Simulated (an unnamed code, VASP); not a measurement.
# One calculation of Al2O3, two programs

```
CELL_PARAMETERS angstrom
2.39880 1.38495 4.46271
-2.39880 1.38495 4.46271
0.00000 -2.76990 4.46271
ATOMIC_POSITIONS crystal
Al 0.00000 0.00000 0.00000
Al 0.50000 0.50000 0.50000
Al 0.69320 0.69320 0.69320
Al 0.30680 0.30680 0.30680
O 0.39604 0.10797 0.72036
O 0.89203 0.27964 0.60396
O 0.27964 0.60396 0.89203
O 0.72036 0.39604 0.10797
O 0.10797 0.72036 0.39604
O 0.60396 0.89203 0.27964
```

Measurements of this composition are mostly on another form, of space group No. 167.

Alike in both runs: task single point; functional PBEsol; k mesh 4 × 4 × 4; no spin polarisation.

```csv
,VASP,unnamed code
version,VASP 6.6.1,unnamed code
potentials or method,"VASP PAW PBE potentials, release 64 (Al, O)","plane waves, PAW"
plane-wave cutoff (eV),520,510
occupations,"gaussian, width 0.01 eV",fixed
valence electrons in the cell,48,48
```

|  | VASP | unnamed code | unnamed code less VASP |
| --- | --- | --- | --- |
| gap on the k mesh at the Fermi level (eV) | 5.98 | 5.97 | -0.008 |
| pressure (GPa) | 2.9 | 2.8 | -0.13 |
| largest component of the traceless stress (GPa) | 0.08 | 0.04 | -0.042 |
| rms of the force components (eV/Å) | 0.070 | 0.068 | -0.0026 |

Atom by atom the forces differ by 0.007 eV/Å (rms over components).

Caveats: the PAW data sets were made with another functional, which shifts forces and pressure a little (VASP). A k mesh can miss the band edges.
